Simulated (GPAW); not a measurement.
# B2W (P6/mmm) in GPAW: notebook, part 2 of 2

GPAW 26.7.0. The steps go on from the part before.

## 3. Relaxation of cell and atoms, PBEsol+D3

File run.py:

```python
from ase import Atoms
from ase.calculators.mixing import SumCalculator
from ase.filters import FrechetCellFilter
from ase.io import write
from ase.optimize import BFGS
from dftd3.ase import DFTD3
from gpaw import GPAW, PW, setup_paths

setup_paths.insert(0, '.')

atoms = Atoms(['W', 'B', 'B'],
              cell=[[3.02, 0.0, 0.0],
                    [-1.51, 2.6153967194, 0.0],
                    [0.0, 0.0, 3.05]],
              scaled_positions=[[0.0, 0.0, 0.0],
                                [0.6666666667, 0.3333333333, 0.5],
                                [0.3333333333, 0.6666666667, 0.5]],
              pbc=True)

calc = GPAW(mode=PW(800),
            xc='PBEsol',
            kpts={'size': (7, 7, 6), 'gamma': True},
            occupations={'name': 'fermi-dirac', 'width': 0.05},
            nbands=21,
            convergence={'density': 1e-05, 'forces': 0.0001},
            maxiter=150,
            txt='gpaw.txt')
atoms.calc = SumCalculator([calc, DFTD3(method='pbesol', damping='d3zero')])
opt = BFGS(FrechetCellFilter(atoms), trajectory='relax.traj', logfile='-')
done = opt.run(fmax=0.02, steps=60)
calc.write('gs.gpw')
write('result.traj', atoms)
print('Converged:', done)
print('Cell:', atoms.cell.cellpar().round(4))
print('Volume:', round(atoms.get_volume(), 4))
print(atoms.get_scaled_positions().round(5))
```

Potentials or basis: PAW data sets generated in the run's folder for this functional, pw.

The run is started by

```
> gpaw-setup -f PBEsol B W
> OMP_NUM_THREADS=1 python run.py
```

Hardware: 1 thread of Intel Xeon 6975P-C (Granite Rapids), shared host.

The run converged. Its results:

* Free energy: -27.8234 eV
* Relaxed volume: 8.53 Å³/atom
* Relaxed cell: a = 3.019 Å, b = 3.019 Å, c = 3.241 Å, α = 90.00°, β = 90.00°, γ = 120.00°
* Space group after relaxing (to 0.05 Å): P6/mmm (No. 191)
* Energy gained by relaxing: 49.0 meV/atom
* Ionic steps: 8
* Pressure after relaxing: -0.1 GPa
* Band gap on the k mesh: none (metal or under the smearing width)
* Dispersion energy per atom: -0.264 eV

Stress tensor (GPa, compression positive):
```
-0.15  0.00  0.00
 0.00 -0.15  0.00
 0.00  0.00  0.03
```

The path:
```csv
step,energy change (eV),largest force (eV/Å),pressure (GPa),volume (Å³)
1,0.0000,0.0000,23.67,24.09
2,-0.0587,0.0000,16.21,24.50
3,-0.1277,0.0000,-0.50,25.57
4,-0.1310,0.0000,-1.71,25.66
5,-0.1393,0.0000,-3.12,25.78
6,-0.1449,0.0000,-2.39,25.74
7,-0.1468,0.0000,-0.74,25.63
8,-0.1469,0.0000,-0.09,25.59
```

Final structure:
```
W B
1.0
     3.01943    0.00000    0.00000
    -1.50972    2.61490    0.00000
     0.00000    0.00000    3.24096
W B
1 2
Direct
  0.00000 0.00000 0.00000
  0.66667 0.33333 0.50000
  0.33333 0.66667 0.50000
```

Levels at points of the mesh, in eV from the Fermi level:
| k point | band 8 | band 9 | band 10 | band 11 | band 12 | band 13 |
| --- | --- | --- | --- | --- | --- | --- |
| (0.00, 0.00, 0.00) | -5.23 | -4.06 | 0.52 | 0.52 | 2.82 | 2.82 |
| (0.00, 0.00, 0.50) | -2.67 | -2.35 | -2.35 | -2.21 | -2.21 | -0.22 |

Caveat: the real-space grid changes only in steps as the cell moves; pairwise dispersion overbinds metals, which lowers pressure and volume.

## 4. Relaxation of cell and atoms, PBEsol+D3(BJ)

Changes to run.py since step 3:

```diff
@@ -27,3 +27,3 @@
             txt='gpaw.txt')
-atoms.calc = SumCalculator([calc, DFTD3(method='pbesol', damping='d3zero')])
+atoms.calc = SumCalculator([calc, DFTD3(method='pbesol', damping='d3bj')])
 opt = BFGS(FrechetCellFilter(atoms), trajectory='relax.traj', logfile='-')
```

The run is started by

```
> gpaw-setup -f PBEsol B W
> OMP_NUM_THREADS=1 python run.py
```

The run converged. Its results:

```
Free energy                            : -28.2505 eV
Relaxed volume                         : 8.46 Å³/atom
Relaxed cell                           : a = 3.019 Å, b = 3.019 Å, c = 3.215 Å, α = 90.00°, β = 90.00°, γ = 120.00°
Space group after relaxing (to 0.05 Å) : P6/mmm (No. 191)
Energy gained by relaxing              : 37.5 meV/atom
Ionic steps                            : 8
Pressure after relaxing                : -0.1 GPa
Band gap on the k mesh                 : none (metal or under the smearing width)
Dispersion energy per atom             : -0.410 eV
```

Stress tensor (GPa, compression positive):
```
-0.07  0.00  0.00
 0.00 -0.07  0.00
 0.00  0.00 -0.16
```

Step by step:
```
step  energy change (eV)  largest force (eV/Å)  pressure (GPa)  volume (Å³)
   1              0.0000                0.0000           19.97        24.09
   2             -0.0432                0.0000           13.79        24.44
   3             -0.0969                0.0000           -0.75        25.37
   4             -0.0997                0.0000           -1.78        25.44
   5             -0.1070                0.0000           -2.83        25.54
   6             -0.1111                0.0000           -1.90        25.49
   7             -0.1123                0.0000           -0.51        25.40
   8             -0.1124                0.0000           -0.10        25.37
```

Final structure:
```
W B
1.0
     3.01861    0.00000    0.00000
    -1.50931    2.61419    0.00000
     0.00000    0.00000    3.21458
W B
1 2
Cartesian
  0.0000 0.0000 0.0000
  1.5093 0.8714 1.6073
  0.0000 1.7428 1.6073
```

Levels at points of the mesh, in eV from the Fermi level:
```
           k point  band 7  band 8  band 9  band 10  band 11  band 12  band 13  band 14
(0.00, 0.00, 0.00)   -5.36   -5.36   -4.02     0.50     0.50     2.89     2.89     3.96
(0.00, 0.00, 0.50)   -2.80   -2.80   -2.43    -2.43    -2.26    -2.26    -0.11     4.15
```

Caveat: the real-space grid changes only in steps as the cell moves; pairwise dispersion overbinds metals, which lowers pressure and volume.

## 5. Relaxation of cell and atoms, PBEsol+D3(BJ)+ATM

Changes to run.py since step 4:

```diff
@@ -27,3 +27,3 @@
             txt='gpaw.txt')
-atoms.calc = SumCalculator([calc, DFTD3(method='pbesol', damping='d3bj')])
+atoms.calc = SumCalculator([calc, DFTD3(damping='d3bj', params_tweaks=dict(method='pbesol', atm=True))])
 opt = BFGS(FrechetCellFilter(atoms), trajectory='relax.traj', logfile='-')
```

The run is started by

```
> gpaw-setup -f PBEsol B W
> OMP_NUM_THREADS=1 python run.py
```

Results (log left out):

| Item | Value |
| --- | --- |
| Free energy | -28.1090 eV |
| Relaxed volume | 8.50 Å³/atom |
| Relaxed cell | a = 3.023 Å, b = 3.023 Å, c = 3.222 Å, α = 90.00°, β = 90.00°, γ = 120.00° |
| Space group after relaxing (to 0.05 Å) | P6/mmm (No. 191) |
| Energy gained by relaxing | 42.9 meV/atom |
| Ionic steps | 8 |
| Pressure after relaxing | -0.1 GPa |
| Band gap on the k mesh | none (metal or under the smearing width) |
| Dispersion energy per atom | -0.361 eV |

Stress tensor (GPa, compression positive):
```
-0.09  0.00  0.00
 0.00 -0.09  0.00
 0.00  0.00 -0.19
```

Step by step:
```tsv
step	energy change (eV)	largest force (eV/Å)	pressure (GPa)	volume (Å³)
1	0.0000	0.0000	22.08	24.09
2	-0.0513	0.0000	15.16	24.47
3	-0.1125	0.0000	-0.49	25.48
4	-0.1154	0.0000	-1.63	25.56
5	-0.1225	0.0000	-2.88	25.67
6	-0.1271	0.0000	-2.12	25.63
7	-0.1286	0.0000	-0.64	25.53
8	-0.1286	0.0000	-0.12	25.50
```

Final structure:
```
W B
1.0
     3.02295    0.00000    0.00000
    -1.51147    2.61795    0.00000
     0.00000    0.00000    3.22159
W B
1 2
Direct
  0.00000 0.00000 0.00000
  0.66667 0.33333 0.50000
  0.33333 0.66667 0.50000
```

Levels at points of the mesh, in eV from the Fermi level:
```tsv
k point	band 7	band 8	band 9	band 10	band 11	band 12	band 13	band 14
(0.00, 0.00, 0.00)	-5.32	-5.32	-4.02	0.50	0.50	2.87	2.87	3.96
(0.00, 0.00, 0.50)	-2.78	-2.78	-2.41	-2.41	-2.24	-2.24	-0.12	4.16
```

Caveat: the real-space grid changes only in steps as the cell moves; pairwise dispersion overbinds metals, which lowers pressure and volume.

## 6. Relaxation of cell and atoms, PBEsol+D4

Changes to run.py since step 5:

```diff
@@ -5,3 +5,3 @@
 from ase.optimize import BFGS
-from dftd3.ase import DFTD3
+from dftd4.ase import DFTD4
 from gpaw import GPAW, PW, setup_paths
@@ -27,3 +27,3 @@
             txt='gpaw.txt')
-atoms.calc = SumCalculator([calc, DFTD3(damping='d3bj', params_tweaks=dict(method='pbesol', atm=True))])
+atoms.calc = SumCalculator([calc, DFTD4(method='pbesol')])
 opt = BFGS(FrechetCellFilter(atoms), trajectory='relax.traj', logfile='-')
```

Potentials or basis: PAW data sets generated in the run's folder for this functional, pw.

The run is started by

```
> gpaw-setup -f PBEsol B W
> OMP_NUM_THREADS=1 python run.py
```

Hardware: 1 thread of Intel Xeon 6975P-C (Granite Rapids), shared host.

It converged, with:

- Free energy: -27.8569 eV
- Relaxed volume: 8.52 Å³/atom
- Relaxed cell: a = 3.027 Å, b = 3.027 Å, c = 3.222 Å, α = 90.00°, β = 90.00°, γ = 120.00°
- Space group after relaxing (to 0.05 Å): P6/mmm (No. 191)
- Energy gained by relaxing: 45.4 meV/atom
- Ionic steps: 8
- Pressure after relaxing: -0.1 GPa
- Band gap on the k mesh: none (metal or under the smearing width)
- Dispersion energy per atom: -0.276 eV

Stress tensor (GPa, compression positive):
```
-0.09  0.00  0.00
 0.00 -0.09  0.00
 0.00  0.00 -0.19
```

Step by step:
| step | energy change (eV) | largest force (eV/Å) | pressure (GPa) | volume (Å³) |
| --- | --- | --- | --- | --- |
| 1 | 0.0000 | 0.0000 | 23.11 | 24.09 |
| 2 | -0.0554 | 0.0000 | 15.88 | 24.49 |
| 3 | -0.1206 | 0.0000 | -0.32 | 25.54 |
| 4 | -0.1235 | 0.0000 | -1.51 | 25.62 |
| 5 | -0.1301 | 0.0000 | -2.80 | 25.73 |
| 6 | -0.1346 | 0.0000 | -2.17 | 25.70 |
| 7 | -0.1362 | 0.0000 | -0.70 | 25.61 |
| 8 | -0.1363 | 0.0000 | -0.12 | 25.57 |

Final structure:
```xyz
3
Lattice="3.0269 0.0000 0.0000 -1.5135 2.6214 0.0000 0.0000 0.0000 3.2222" Properties=species:S:1:pos:R:3 pbc="T T T"
W     0.0000    0.0000    0.0000
B     1.5135    0.8738    1.6111
B     0.0000    1.7476    1.6111
```

Levels at points of the mesh, in eV from the Fermi level:
```tsv
k point	band 8	band 9	band 10	band 11	band 12	band 13
(0.00, 0.00, 0.00)	-5.32	-4.00	0.49	0.49	2.87	2.87
(0.00, 0.00, 0.50)	-2.78	-2.40	-2.40	-2.24	-2.24	-0.10
```

Caveat: the real-space grid changes only in steps as the cell moves; pairwise dispersion overbinds metals, which lowers pressure and volume. Zero-point motion and thermal expansion aren't in these numbers.

## 7. Overview

| level | gap on the mesh (eV) | pressure (GPa) | relaxed volume (Å³/atom) |
| --- | --- | --- | --- |
| PBEsol | none | -0.2 | 8.65 |
| PBEsol+D3 | none | -0.1 | 8.53 |
| PBEsol+D3(BJ) | none | -0.1 | 8.46 |
| PBEsol+D3(BJ)+ATM | none | -0.1 | 8.50 |
| PBEsol+D4 | none | -0.1 | 8.52 |

Alike in all rows: task relaxation of cell and atoms; potentials or basis PAW data sets generated in the run's folder for this functional, pw; no spin polarisation; cell relaxed; k mesh 7 × 7 × 6; cutoff (eV) 800; smearing fermi-dirac 0.05 eV.

Caveats: the real-space grid changes only in steps as the cell moves; pairwise dispersion overbinds metals, which lowers pressure and volume (some runs).

Total energies depend on the potentials used, so only differences within one code and one set of settings carry meaning.
